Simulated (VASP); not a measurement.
# AgBr (Fm-3m) in VASP: settings compared, part 3 of 3

VASP 6.6.1.

## (5) Band structure, PBE+dDsC, spin-orbit coupling, no magnetisation (volume scaled by 1.08)

Input file INCAR:

```
SYSTEM = AgBr
PREC = Accurate
ENCUT = 520
EDIFF = 1E-6
ISMEAR = 0
SIGMA = 0.05
LREAL = .FALSE.
LASPH = .TRUE.
NELM = 60
ALGO = Fast
ISIF = 2
LWAVE = .FALSE.
LCHARG = .FALSE.
MAGMOM = 0 0 0 0 0 0
LORBIT = 11
LSORBIT = .TRUE.
GGA_COMPAT = .FALSE.
LMAXMIX = 4
GGA = PE
IVDW = 4
NBANDS = 30
```

Input file KPOINTS:

```
regular mesh
0
G
  6 6 6
  0 0 0
```

Input file POSCAR:

```
AgBr
1.0
    0.0000000000      2.9447324780      2.9447324780
    2.9447324780      0.0000000000      2.9447324780
    2.9447324780      2.9447324780      0.0000000000
Ag Br
1 1
Cartesian
    0.0000000000      0.0000000000      0.0000000000
    2.9447324780      2.9447324780      2.9447324780
```

Input file KPOINTS_OPT:

```
path GXWKGLUWLK,UX
10
line-mode
reciprocal
 0.0000000000  0.0000000000  0.0000000000  G
 0.5000000000  0.0000000000  0.5000000000  X

 0.5000000000  0.0000000000  0.5000000000  X
 0.5000000000  0.2500000000  0.7500000000  W

 0.5000000000  0.2500000000  0.7500000000  W
 0.3750000000  0.3750000000  0.7500000000  K

 0.3750000000  0.3750000000  0.7500000000  K
 0.0000000000  0.0000000000  0.0000000000  G

 0.0000000000  0.0000000000  0.0000000000  G
 0.5000000000  0.5000000000  0.5000000000  L

 0.5000000000  0.5000000000  0.5000000000  L
 0.6250000000  0.2500000000  0.6250000000  U

 0.6250000000  0.2500000000  0.6250000000  U
 0.5000000000  0.2500000000  0.7500000000  W

 0.5000000000  0.2500000000  0.7500000000  W
 0.5000000000  0.5000000000  0.5000000000  L

 0.5000000000  0.5000000000  0.5000000000  L
 0.3750000000  0.3750000000  0.7500000000  K

 0.6250000000  0.2500000000  0.6250000000  U
 0.5000000000  0.0000000000  0.5000000000  X
```

Potentials or basis: VASP PAW PBE potentials, release 64 (Ag, Br).

Run with:

```console
$ cat potpaw_PBE.64/Ag/POTCAR potpaw_PBE.64/Br/POTCAR > POTCAR
$ mpirun -np 1 vasp_ncl > vasp.out
```

OUTCAR:

```text
SYSTEM = AgBr
   PREC = Accurate
   ENCUT = 520
   EDIFF = 1E-6
   ISMEAR = 0
   LREAL = .FALSE.
   LASPH = .TRUE.
   NELM = 60
   ISIF = 2
   LORBIT = 11
   LSORBIT = .TRUE.
   GGA = PE
   IVDW = 4
  IVDW =   4

 ion  position               nearest neighbor table
   1  0.000  0.000  0.000-   2 2.94   2 2.94   2 2.94   2 2.94   2 2.94   2 2.94
   2  0.500  0.500  0.500-   1 2.94   1 2.94   1 2.94   1 2.94   1 2.94   1 2.94

  LATTYP: Found a face centered cubic cell.
 ALAT       =     5.8894649560

  Lattice vectors:

 A1 = (   0.0000000000,   2.9447324780,   2.9447324780)
 A2 = (   2.9447324780,   0.0000000000,   2.9447324780)
 A3 = (   2.9447324780,   2.9447324780,   0.0000000000)

Analysis of symmetry for initial positions (statically):
=====================================================================
 Subroutine PRICEL returns:
 Original cell was already a primitive cell.
[... 773 lines left out ...]
    -0.0043730    -0.0010932     0.0000000    -0.0010932     0.0000000
 l=   3
     0.0000000     0.0000000     0.0000000     0.0000000     0.0000000     0.0000000     0.0000000
     0.0000000     0.0000000     0.0000000     0.0000000     0.0000000     0.0000000     0.0000000
     0.0000000     0.0000000     0.0000000     0.0000000     0.0000000     0.0000000     0.0000000
     0.0000000     0.0000000     0.0000000     0.0000000     0.0000000     0.0000000     0.0000000
     0.0000000     0.0000000     0.0000000     0.0000000     0.0000000     0.0000000     0.0000000
     0.0000000     0.0000000     0.0000000     0.0000000     0.0000000     0.0000000     0.0000000
     0.0000000     0.0000000     0.0000000     0.0000000     0.0000000     0.0000000     0.0000000

 Ion:    2  E_soc:     -0.0578455
 l=   1
     0.0000000    -0.0096307    -0.0096307
    -0.0096307     0.0000000    -0.0096307
    -0.0096307    -0.0096307     0.0000000
 l=   2
     0.0000000     0.0000003     0.0000000     0.0000003    -0.0000105
     0.0000003     0.0000000    -0.0000079     0.0000003    -0.0000026
     0.0000000    -0.0000079     0.0000000    -0.0000079     0.0000000
     0.0000003     0.0000003    -0.0000079     0.0000000    -0.0000026
    -0.0000105    -0.0000026     0.0000000    -0.0000026     0.0000000
 l=   3
     0.0000000     0.0000000     0.0000000     0.0000000     0.0000000     0.0000000     0.0000000
     0.0000000     0.0000000     0.0000000     0.0000000     0.0000000     0.0000000     0.0000000
     0.0000000     0.0000000     0.0000000     0.0000000     0.0000000     0.0000000     0.0000000
     0.0000000     0.0000000     0.0000000     0.0000000     0.0000000     0.0000000     0.0000000
     0.0000000     0.0000000     0.0000000     0.0000000     0.0000000     0.0000000     0.0000000
     0.0000000     0.0000000     0.0000000     0.0000000     0.0000000     0.0000000     0.0000000
     0.0000000     0.0000000     0.0000000     0.0000000     0.0000000     0.0000000     0.0000000

 total charge

# of ion       s       p       d       tot
------------------------------------------
    1        0.207   0.127   9.354   9.688
    2        1.615   3.186   0.020   4.821
--------------------------------------------------
tot          1.822   3.313   9.374  14.509

 magnetization (x)

# of ion       s       p       d       tot
------------------------------------------
    1        0.000   0.000   0.000   0.000
    2        0.000  -0.000   0.000  -0.000
--------------------------------------------------
tot          0.000  -0.000   0.000  -0.000

 magnetization (y)

# of ion       s       p       d       tot
------------------------------------------
    1        0.000   0.000   0.000   0.000
    2       -0.000  -0.000   0.000  -0.000
--------------------------------------------------
tot         -0.000  -0.000   0.000  -0.000

 magnetization (z)

# of ion       s       p       d       tot
------------------------------------------
    1        0.000  -0.000   0.000  -0.000
    2        0.000   0.000   0.000   0.000
--------------------------------------------------
tot          0.000   0.000   0.000   0.000
```

It took 4 min on 1 thread of Intel Xeon Platinum 8488C (Sapphire Rapids), shared host; peak memory 0.31 GiB.

Results:

```
Free energy                                           : -5.7192 eV
Pressure                                              : -3.6 GPa
Valence electrons inside the program's atomic spheres : Ag 9.69; Br 4.82
Hirshfeld charges                                     : Ag +0.18; Br -0.18 e
Dispersion energy per atom                            : -0.338 eV
```

## (6) Single point, r2SCAN-EpsX

Input file POSCAR:

```
AgBr
1.0
    0.0000000000      2.8701500000      2.8701500000
    2.8701500000      0.0000000000      2.8701500000
    2.8701500000      2.8701500000      0.0000000000
Ag Br
1 1
Direct
    0.0000000000      0.0000000000      0.0000000000
    0.5000000000      0.5000000000      0.5000000000
```

Input file INCAR.step1:

```
SYSTEM = AgBr
  ALGO = Normal
  EDIFF = 1E-8
  ENCUT = 520
  GGA = PE
  ISIF = 2
  ISMEAR = 0
  LASPH = .True.
  LCHARG = .False.
  LEPSILON = .True.
  LREAL = .False.
  LWAVE = .False.
  NELM = 80
  PREC = Accurate
  SIGMA = 0.05
```

Input file KPOINTS.step1:

```
Automatic mesh
0
G
  8 8 8
  0 0 0
```

Input file INCAR.step2:

```
SYSTEM = AgBr
  ALGO = Normal
  EDIFF = 1E-5
  ENCUT = 520
  GGA = PE
  ISIF = 2
  ISMEAR = 0
  LASPH = .True.
  LCHARG = .False.
  LREAL = .False.
  LWAVE = .True.
  NBANDS = 16
  NELM = 80
  PREC = Accurate
  SIGMA = 0.05
```

Input file KPOINTS.step2:

```
k-points
0
Gamma
  4 4 4
  0 0 0
```

Input file INCAR.step3:

```
SYSTEM = AgBr
  AEXX = 0.1638
  ALGO = Normal
  EDIFF = 1E-6
  ENCUT = 520
  HFRCUT = -1
  ISIF = 2
  ISMEAR = 0
  ISTART = 1
  LASPH = .True.
  LCHARG = .False.
  LHFCALC = .True.
  LMIXTAU = .True.
  LREAL = .False.
  LWAVE = .False.
  METAGGA = R2SCAN
  NBANDS = 16
  NELM = 80
  PREC = Accurate
  PRECFOCK = Normal
  SIGMA = 0.05
```

Input file KPOINTS.step3:

```
k-points
0
Gamma
  4 4 4
  0 0 0
```

Potentials or basis: VASP PAW PBE potentials, release 64 (Ag, Br).

Run with:

```console
$ cat potpaw_PBE.64/Ag/POTCAR potpaw_PBE.64/Br/POTCAR > POTCAR
$ cp INCAR.step1 INCAR
$ cp KPOINTS.step1 KPOINTS
$ mpirun -np 1 vasp_std > vasp.out
$ cp INCAR.step2 INCAR
$ cp KPOINTS.step2 KPOINTS
$ mpirun -np 1 vasp_std > vasp.out
$ cp INCAR.step3 INCAR
$ cp KPOINTS.step3 KPOINTS
$ mpirun -np 1 vasp_std > vasp.out
```

OUTCAR:

```text
SYSTEM = AgBr
   AEXX = 0.1638
   EDIFF = 1E-6
   ENCUT = 520
   ISIF = 2
   ISMEAR = 0
   ISTART = 1
   LASPH = .True.
   LHFCALC = .True.
   LREAL = .False.
   METAGGA = R2SCAN
   NELM = 80
   PREC = Accurate
   PRECFOCK = Normal

 ion  position               nearest neighbor table
   1  0.000  0.000  0.000-   2 2.87   2 2.87   2 2.87   2 2.87   2 2.87   2 2.87
   2  0.500  0.500  0.500-   1 2.87   1 2.87   1 2.87   1 2.87   1 2.87   1 2.87

  LATTYP: Found a face centered cubic cell.
 ALAT       =     5.7403000000

  Lattice vectors:

 A1 = (   0.0000000000,   2.8701500000,   2.8701500000)
 A2 = (   2.8701500000,   0.0000000000,   2.8701500000)
 A3 = (   2.8701500000,   2.8701500000,   0.0000000000)

Analysis of symmetry for initial positions (statically):
=====================================================================
 Subroutine PRICEL returns:
 Original cell was already a primitive cell.

 Routine SETGRP: Setting up the symmetry group for a
 face centered cubic supercell.

 Subroutine GETGRP returns: Found 48 space group operations
 (whereof 48 operations were pure point group operations)
 out of a pool of 48 trial point group operations.

The static configuration has the point symmetry O_h .

Analysis of symmetry for dynamics (positions and initial velocities):
=====================================================================
 Subroutine PRICEL returns:
 Original cell was already a primitive cell.

 Routine SETGRP: Setting up the symmetry group for a
 face centered cubic supercell.

 Subroutine GETGRP returns: Found 48 space group operations
 (whereof 48 operations were pure point group operations)
 out of a pool of 48 trial point group operations.

The dynamic configuration has the point symmetry O_h .
[... 105 lines left out ...]
  Thomas-Fermi vector in A             =   2.322627
   LORBIT       =      0    0 simple, 1 ext, 2 COOP (PROOUT), +10 PAW based schemes
   METAGGA = R2SCAN    functional components
   LHFCALC =     T    Hartree Fock is set to
   PRECFOCK=normal    Normal, Fast or Accurate (Low or Medium for compatibility)
   ENCUT4O =  -1.0   cutoff for four orbital integrals eV
   NKREDX  =     1    reduce k-point grid by
   NKREDY  =     1    reduce k-point grid by
   NKREDZ  =     1    reduce k-point grid by
   AEXX    =    0.1638 exact exchange contribution
   HFSCREEN=    0.0000 screening length (either q_TF or 0.3 A-1)
   HFSCREENC=   0.0000 screening length for correlation (either q_TF or 0.3 A-1)
   ENCUTFOCK=  -1.0 apply spherical cutoff to Coloumb kernel
   IVDW    =     0    specifies the selected vdW correction
   LEPSILON=     F    determine dielectric tensor
   LRPA    =     F    only Hartree local field effects (RPA)
 non-spin polarized calculation
 Gauss-broadening in eV      SIGMA  =   0.05
  energy-cutoff  :      520.00
  volume of cell :       47.29
 maximum number of plane-waves:      1287
  NGX = 24; NGY = 24; NGZ = 24

 number of electron      18.0000002 magnetization

 Free energy of the ion-electron system (eV)
  ---------------------------------------------------
  ext. energy  EPLUGINS =         0.00000000
  ---------------------------------------------------
  free energy    TOTEN  =       -31.70377765 eV

  energy without entropy =      -31.70377765  energy(sigma->0) =      -31.70377765

 E-fermi :   2.8445     XC(G=0):  -8.8719

 val. band max:        2.5333282722   @ k =   0.5000   0.0000   0.0000
 cond. band min:       4.9852462546   @ k =   0.0000   0.0000   0.0000
 fundamental gap:      2.4519179824
 Fermi energy:         2.8444680592

 k-point     1 :       0.0000    0.0000    0.0000
  band No.  band energies     occupation
      1     -13.6477      2.00000
      2      -0.6370      2.00000
      3      -0.6370      2.00000
      4      -0.6189      2.00000
      5      -0.6189      2.00000
      6      -0.6189      2.00000
[... 129 lines left out ...]
      3      -1.6112      2.00000
      4      -1.6112      2.00000
      5      -0.2141      2.00000
      6      -0.1958      2.00000
[... 8 lines left out ...]
     15      17.6099      0.00000
     16      19.4790      0.00000

------------------------ aborting loop because EDIFF is reached ----------------------------------------

  FORCE on cell =-STRESS in cart. coord.  units (eV):
  Direction    XX          YY          ZZ          XY          YZ          ZX
  --------------------------------------------------------------------------------------
  -------------------------------------------------------------------------------------
  Total        0.4078971      0.4078971      0.4078971      0.0000000     -0.0000000      0.0000000
  in kB       13.8202969     13.8202969     13.8202969      0.0000000     -0.0000000      0.0000000
  external PRESSURE =      13.8202969 kB  Pullay stress =       0.0000000 kB

 VOLUME and BASIS-vectors are now :
 -----------------------------------------------------------------------------
  energy-cutoff  :      520.00
  volume of cell :       47.29
      direct lattice vectors                 reciprocal lattice vectors
     0.000000000  2.870150000  2.870150000    -0.174206923  0.174206923  0.174206923
     2.870150000  0.000000000  2.870150000     0.174206923 -0.174206923  0.174206923
     2.870150000  2.870150000  0.000000000     0.174206923  0.174206923 -0.174206923

 POSITION                                       TOTAL-FORCE (eV/Angst)
 -----------------------------------------------------------------------------------
      0.00000      0.00000      0.00000         0.000000      0.000000      0.000000
      2.87015      2.87015      2.87015         0.000000      0.000000     -0.000000
 -----------------------------------------------------------------------------------
    total drift:                                0.000000     -0.000000     -0.000000

  FREE ENERGIE OF THE ION-ELECTRON SYSTEM (eV)
  ---------------------------------------------------
  free  energy   TOTEN  =       -31.7037776453 eV

  energy  without entropy=      -31.7037776453  energy(sigma->0) =      -31.70377765
```

OUTCAR.step1:

```text
SYSTEM = AgBr
   EDIFF = 1E-8
   ENCUT = 520
   GGA = PE
   ISIF = 2
   ISMEAR = 0
   LASPH = .True.
   LEPSILON = .True.
   LREAL = .False.
   NELM = 80
   PREC = Accurate

[... 666 lines left out ...]
  x     0.00000     0.00000     0.00000     0.00000     0.00000     0.00000
  y     0.00000     0.00000     0.00000     0.00000     0.00000     0.00000
  z     0.00000     0.00000     0.00000     0.00000     0.00000     0.00000

 BORN EFFECTIVE CHARGES (including local field effects) (in |e|, cummulative output)
 ---------------------------------------------------------------------------------
 ion    1
    1     1.51530     0.00000     0.00000
    2     0.00000     1.51530     0.00000
    3     0.00000     0.00000     1.51530
 ion    2
    1    -1.51530     0.00000     0.00000
    2     0.00000    -1.51530     0.00000
    3     0.00000     0.00000    -1.51530
```

Run time: 8.9 min. Hardware: 1 thread of Intel Xeon Platinum 8488C (Sapphire Rapids), shared host; peak memory 0.26 GiB.

What came out:

* Free energy: -31.7038 eV
* Pressure: 1.4 GPa
* Band gap on the k mesh: 2.45 eV, indirect (least direct gap 4.38 eV)

Caveat: the k mesh is coarse (spacing up to 0.47 Å⁻¹), so the values aren't converged, least of all with exact exchange; the PAW data sets were made with another functional, which shifts forces and pressure a little.

## (7) The runs side by side

```csv
task,level,potentials or basis,spin,cell,k mesh,cutoff (eV),smearing,ladder,GW scheme,GW iterations,cutoff of the response function,frequency points,mesh quality,gap on the mesh (eV),pressure (GPa)
band structure,r2SCAN,"VASP PAW PBE potentials, release 64 (Ag, Br)",off,as given,8 × 8 × 8,520,gaussian 0.02 eV,gaps,-,-,-,-,not flagged,1.25,1.1
evGW0 quasiparticle levels,PBE,"VASP PAW PBE potentials, release 64 (Ag_GW, Br_GW)",off,as given,4 × 4 × 4,500,gaussian 0.01 eV,gaps,evGW0,4,200,50,coarse,-,-
G0W0 quasiparticle levels,LDA,"VASP PAW LDA potentials, release 64 (Ag_GW, Br_GW)",off,as given,4 × 4 × 4,500,gaussian 0.01 eV,free,G0W0,1,200,50,coarse,-,-
band structure,PBE+dDsC,"VASP PAW PBE potentials, release 64 (Ag, Br)","SOC, no magnetisation",volume scaled by 1.08,6 × 6 × 6,520,gaussian 0.05 eV,-,-,-,-,-,not flagged,-,-3.6
single point,r2SCAN-EpsX,"VASP PAW PBE potentials, release 64 (Ag, Br)",off,as given,4 × 4 × 4,520,gaussian 0.05 eV,-,-,-,-,-,coarse,2.45,1.4
```

Caveats: some runs use coarse meshes; the PAW data sets were made with another functional, which shifts forces and pressure a little (some runs); bands, screening cutoff and mesh are small and nothing is extrapolated, so the quasiparticle values aren't converged (some runs).

Absolute energies hang on the potentials; compare differences alone.
